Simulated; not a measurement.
# ZnS in 6 trial structures

ZnS was placed in 6 structures, taken from a database of computed structures, borrowed from other compounds or built from prototypes, and relaxed with PBEsol and then r2SCAN+rVV10, symmetry kept. Energies are static, from a final single point; gaps are the least over its mesh and special points. Computed values for non-magnetic cells; some structures come from databases, others from prototypes and may be hypothetical.

| start | ends in | volume (Å³/atom) | energy, r2SCAN+rVV10 (meV/atom) | gap, r2SCAN+rVV10 (eV) | shaken (PBEsol) |
| --- | --- | --- | --- | --- | --- |
| h-MgO type | P6_3/mmc | 19.43 | 178 | 1.82 | falls 122 meV |
| database cell R3m (12 atoms) | R3m | 19.34 | 1 | 2.73 | returns (12 atoms) |
| database cell F-43m (2 atoms) | F-43m | 19.34 | 0 | 2.70 | returns (8 atoms) |
| GeS type (No. 62) | Pnma | 20.38 | 126 | 2.77 | returns (16 atoms) |
| wurtzite | P6_3mc | 19.36 | 3 | 2.78 | returns (8 atoms) |
| TlCl type (No. 63) | Cmcm | 18.37 | 378 | 0.78 | falls 205 meV |

Energies count from the lowest cell; the last column tells what a randomly displaced small cell does when relaxed without symmetry, which tests only the distortions that fit it.

The two lowest cells, from database cell F-43m (2 atoms) and database cell R3m (12 atoms), differ by 1 meV an atom, too little for a functional to decide. Other structures, not tried here, could lie lower.

The cells shaken are PBEsol's, whose volumes can differ from those tabled by ten per cent. The falls are PBEsol's, in meV an atom on the shaken cell's own mesh; a cell that falls isn't a minimum, and its place in the table may change once it distorts.

The cells in order of energy (the first three):
- database cell F-43m (2 atoms): F-43m, 19.34 Å³ an atom. Zn has 4 S at 2.32 Å; S has 4 Zn at 2.32 Å.
- database cell R3m (12 atoms): R3m, 19.34 Å³ an atom. Around Zn lie 4 S at 2.33 Å; around Zn lie 4 S at 2.32 Å; around S lie 4 Zn at 2.32–2.33 Å (further sites aren't listed).
- wurtzite: P6_3mc, 19.36 Å³ an atom. Zn has 4 S at 2.32–2.33 Å; S has 4 Zn at 2.32–2.33 Å.

The lowest symmetric cell:
```xyz
2
Lattice="0.0000 2.6842 2.6842 2.6842 0.0000 2.6842 2.6842 2.6842 0.0000" Properties=species:S:1:pos:R:3 pbc="T T T"
Zn    0.0000    0.0000    0.0000
S     1.3421    1.3421    1.3421
```

Wall time of the runs: r2SCAN+rVV10 single point (6 runs, 2 to 12 atoms), 4.2 to 48 s each on 2 threads, plus one NVIDIA H100 GPU for one of the runs; r2SCAN+rVV10 relaxation (6 runs, 2 to 12 atoms), 9.6 s to 2.7 min each on 2 threads, plus one NVIDIA H100 GPU for one of the runs; PBEsol relaxation (12 runs, 2 to 16 atoms), 2.4 s to 12 min each on 2 threads, plus one NVIDIA H100 GPU for 3 of the runs. They ran on 2 threads of various AMD EPYC, Arm Neoverse and Intel Xeon processors, plus one NVIDIA H100 GPU for 5 of the runs. Each time covers all that its run computed. The hosts were shared with other jobs. The program was a development build.
